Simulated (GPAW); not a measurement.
The system is CaH2O2 (Portlandite).

```xyz
5
Lattice="3.5890 0.0000 0.0000 -1.7945 3.1082 0.0000 0.0000 0.0000 4.9110" Properties=species:S:1:pos:R:3 pbc="T T T"
Ca    0.0000    0.0000    0.0000
O     1.7945    1.0361    1.1497
O     0.0000    2.0721    3.7613
H     1.7945    1.0361    2.1044
H     0.0000    2.0721    2.8066
```

Base run:

- Program: GPAW 26.7.0
- Functional: PBEsol
- Potentials or basis: PAW data sets generated in the run's folder for this functional
- Cutoff: 800 eV
- Basis: pw
- k mesh: 7 × 7 × 5
- Occupations: fermi-dirac, width 0.05 eV
- Spin: no spin polarisation

Its results: band gap on the k mesh 4.12 eV, direct; pressure 0.7 GPa; largest force 1.180 eV/Å.

The run is repeated on the same cell with these changes: functional from PBEsol to r2SCAN; potentials or basis from PAW data sets generated in the run's folder for this functional to GPAW PAW data sets (gpaw-data 1.2.1). What comes out?

Band gap on the k mesh 4.88 eV, direct; pressure 0.8 GPa; largest force 0.535 eV/Å.

Caveats: forces of over 1 eV/Å show positions far from the minimum, so gaps and moduli don't describe the material at rest (some runs); the PAW data sets were made with another functional, which shifts forces and pressure a little (some runs).

Wall-clock times with 5 atoms in the input: PBEsol band structure, 75 s; r2SCAN band structure, 3.4 min. They ran on one thread of Intel Xeon Platinum 8488C (Sapphire Rapids). Each time covers all that its run computed. The hosts were shared with other jobs, which can slow a run.
